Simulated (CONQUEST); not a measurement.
## LiCl under changes of volume

One of the cells (16.871 Å³/atom); the others are scaled copies at fixed shape and fractional positions:

```
Cl Li
1.0
     3.62713    0.00000    0.00000
     0.00000    3.62713    0.00000
     0.00000    0.00000    5.12954
Cl Li
2 2
Direct
  0.00000 0.00000 0.50000
  0.50000 0.50000 0.00000
  0.00000 0.00000 0.00000
  0.50000 0.50000 0.50000
```

```yaml
Program: CONQUEST 1.3
Functional: PBEsol
Potentials_or_basis: PseudoDojo NC PBEsol, DZP, grid of 36 × 36 × 48 points
k_mesh: 7 × 7 × 5
Occupations: fermi-dirac, width 0.05 eV
Spin: no spin polarisation
```

```tsv
volume (Å³/atom)	energy over the lowest point (meV/atom)	pressure (GPa)	gap on the mesh (eV)
15.859	1.83	1.2	6.65
16.196	0.14	0.4	6.52
16.534	0.00	-0.3	6.40
16.871	1.20	-0.9	6.29
17.209	3.69	-1.5	6.18
17.546	?	?	?
17.883	12.33	-2.6	5.97
```

Q: What does the run at 17.546 Å³/atom give?

A: Energy over the lowest point 7.41 meV/atom; pressure -2.1 GPa; gap on the mesh 6.07 eV.

Worked out: A Birch-Murnaghan fit of order 3 (a polynomial in V^(-2/3)) to the other rows has its minimum at 16.41 Å³/atom with B0 = V·E''(V) = 33 GPa (rough, since the energies scatter). It gives 7.44 meV/atom at 17.546 Å³/atom, against the run's 7.41, and -dE/dV = -2.1 GPa, against -2.1. A straight line through the other rows of the gap, of slope -5.63 eV per unit of ln V, gives 6.07 eV, against the run's 6.07.

Energies are extrapolated to zero smearing.

Caveats: an odd mesh through Γ misses points on the zone boundary, where band edges often lie; the basis of atomic orbitals isn't converged, which shifts pressures, moduli and gaps; the run breaks the cell's symmetry a little (some runs).

Timing: 7 timed runs behind this (PBEsol equation of state) needed 26 to 29 s of wall time each (median 28 s), on one thread of Intel Xeon 6975P-C (Granite Rapids). Launch command: `OMP_NUM_THREADS=1 Conquest`. The hosts were shared, so the times are rough.
